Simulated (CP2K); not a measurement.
The system is SiO2.

```xyz
12
Lattice="8.2771 0.0000 0.0000 0.0000 5.0551 0.0000 0.0000 -2.6197 4.3233" Properties=species:S:1:pos:R:3 pbc="T T T"
Si    0.5187    2.4672    1.4324
Si    4.6573   -0.0535    2.8523
Si    3.6198    2.4672    1.4324
Si    7.7583   -0.0535    2.8523
O     7.9185    3.4930    2.3115
O     4.1385    0.9658    1.7145
O     0.3586    0.1668    4.1853
O     6.2078    0.2201    3.1939
O     3.7800    0.1668    4.1853
O     2.0693    2.6175    1.8434
O     4.4971    3.4930    2.3115
O     0.0000    0.9658    1.7145
```

The cell comes from a database or a generator and needn't be the stable form of this composition.

Base run:

- Program: CP2K 2026.2
- Functional: PBE
- Potentials or basis: GTH_POTENTIALS Si GTH-PADE-q4, O GTH-PADE-q6; DZVP-MOLOPT-SR-GTH basis
- Density cutoff: 8163 eV
- k mesh: 3 × 5 × 5
- Occupations: fermi-dirac, width 0.05 eV
- Spin: no spin polarisation

Its results: band gap on the k mesh 7.52 eV, direct; pressure -0.6 GPa; largest force 0.051 eV/Å.

Q: The run is repeated on the same cell with these changes: potentials or basis from GTH_POTENTIALS Si GTH-PADE-q4, O GTH-PADE-q6; DZVP-MOLOPT-SR-GTH basis to GTH_POTENTIALS Si GTH-PBE-q4, O GTH-PBE-q6; DZVP-MOLOPT-SR-GTH basis; potentials from Si GTH-PADE-q4 of GTH_POTENTIALS, O GTH-PADE-q6 of GTH_POTENTIALS to Si GTH-PBE-q4 of GTH_POTENTIALS, O GTH-PBE-q6 of GTH_POTENTIALS. What comes out?

A: Band gap on the k mesh 7.52 eV, direct; pressure 4.7 GPa; largest force 0.421 eV/Å.

Caveats: an odd mesh through Γ misses points on the zone boundary, where band edges often lie; the basis of atomic orbitals isn't converged, which shifts pressures, moduli and gaps; the potentials were made for another functional, which shifts forces and pressure (some runs).

Time and hardware: two timed runs behind this (inputs of 12 atoms) needed 27 s of wall time each, on 2 MPI ranks of Arm Neoverse V1. Launch command: `OMP_NUM_THREADS=1 mpirun -n 2 cp2k.psmp -i sio2_charges.inp -o sio2_charges.out`. The hosts were shared with other jobs, which can slow a run.
